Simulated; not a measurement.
**Substitutions in AlN**

All numbers below come from an electronic-structure code, DFT PBE, scalar-relativistic, plane waves, PAW. Settings: 420 eV cutoff, 10×10×10 k-mesh, Gaussian smearing of 0.02 eV, no spin polarisation.

Reference structure (relaxed):

```cif
data_structure
_symmetry_space_group_name_H-M 'P 1'
_symmetry_Int_Tables_number 1
_cell_length_a 3.1135
_cell_length_b 3.1135
_cell_length_c 3.1135
_cell_angle_alpha 60.000
_cell_angle_beta 60.000
_cell_angle_gamma 60.000
_cell_volume 21.34
loop_
_atom_site_label
_atom_site_type_symbol
_atom_site_fract_x
_atom_site_fract_y
_atom_site_fract_z
_atom_site_occupancy
Al1 Al 0.00000 0.00000 0.00000 1
N1 N 0.75000 0.75000 0.75000 1
```

Each substitution replaces an element on all its sites; cell and atoms are then relaxed within the symmetry of the start. The crystals needn't be the stable forms of their compositions. Mesh and smearing follow each crystal's size and gap, and collinear spin was kept, from parallel moments, in VN alone; the others ran without spin polarisation. Gaps are Kohn–Sham gaps over the whole zone.

Energies of formation count from the elements' standard states in the same functional (gases as molecules, bromine and mercury as crystals, carbon as graphite, phosphorus as black phosphorus), at zero temperature and without zero-point motion.

Spin-orbit coupling is left out, which matters for the bands and energies of heavy elements.

**Question.** Rank these by volume per atom, smallest first.
A. SiC (Al→Si, N→C)
B. VN (Al→V)
C. AlP (N→P)
D. GaSb (Al→Ga, N→Sb)
E. AlN (the start)
F. GaBi (Al→Ga, N→Bi)
G. MgO (Al→Mg, N→O)

**Answer.** A (10.50 Å³), E (10.67 Å³), B (10.95 Å³), G (12.27 Å³), C (20.88 Å³), D (30.04 Å³), F (33.63 Å³).

**Question.** Rank them by formation energy in this structure, most negative first.
A. SiC (Al→Si, N→C)
B. MgO (Al→Mg, N→O)
C. AlP (N→P)
D. GaSb (Al→Ga, N→Sb)
E. VN (Al→V)
F. AlN (the start)
G. GaBi (Al→Ga, N→Bi)

**Answer.** B (-2.584 eV/atom), F (-1.347 eV/atom), E (-0.836 eV/atom), C (-0.633 eV/atom), A (-0.203 eV/atom), D (-0.166 eV/atom), G (0.005 eV/atom).

Timing: 21 of the runs behind this needed 1.4 to 41 s of wall time each (median 5.3 s), on one thread of Arm Neoverse V1 or Arm Neoverse V2 (where recorded). Launch command of the longest: `dft run input.yaml --threads 1 --pin off --max-ram 2560MiB --backend cpu --events-out ev --progress --plain --runs-dir out`. Some hosts were shared with other jobs. The program was a development build.
